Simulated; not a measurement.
Could Bi$_{2}$Pt exist in this structure?

Plane-wave DFT with scalar-relativistic PAW potentials. The crystal relaxes under PBEsol to Pa-3 with a = 6.722 Å, 25.31 Å³/atom. No spin polarisation.

```yaml
crystal:
  lattice:
    - [6.72183, 0.00000, 0.00000]
    - [0.00000, 6.72183, 0.00000]
    - [0.00000, 0.00000, 6.72183]
  atoms:
    - { symbol: Bi, position: [0.37016, 0.37016, 0.37016] }
    - { symbol: Bi, position: [0.12984, 0.62984, 0.87016] }
    - { symbol: Bi, position: [0.87016, 0.12984, 0.62984] }
    - { symbol: Bi, position: [0.62984, 0.87016, 0.12984] }
    - { symbol: Bi, position: [0.62984, 0.62984, 0.62984] }
    - { symbol: Bi, position: [0.87016, 0.37016, 0.12984] }
    - { symbol: Bi, position: [0.12984, 0.87016, 0.37016] }
    - { symbol: Bi, position: [0.37016, 0.12984, 0.87016] }
    - { symbol: Pt, position: [0.00000, 0.00000, 0.00000] }
    - { symbol: Pt, position: [0.50000, 0.00000, 0.50000] }
    - { symbol: Pt, position: [0.50000, 0.50000, 0.00000] }
    - { symbol: Pt, position: [0.00000, 0.50000, 0.50000] }
```

Question: Test it against the elements, against displacements at the zone centre and against strain.

Answer:
- Energy over the elements: -0.244 eV/atom (PBEsol, standard states in the same functional, gases uncorrected)
- Optical modes at Γ: all 33 real, 40 to 144 cm⁻¹ (PBEsol, no gap at this level, so no LO-TO term)
- Least eigenvalue of the elastic tensor: 23 GPa (PBEsol, smearing 0.15 eV on a cell relaxed with it; where the run has no gap this value hangs on mesh and smearing)

It passes all three tests. So it is a local minimum against everything tried and bound against the elements. Modes at other wave vectors, other structures and decomposition into other compounds weren't tested here.

Spin-orbit coupling is left out, which matters for the bands of heavy elements.

Cost: 3 runs of about 110 core-minutes in all, on Arm Neoverse V2 (shared hosts).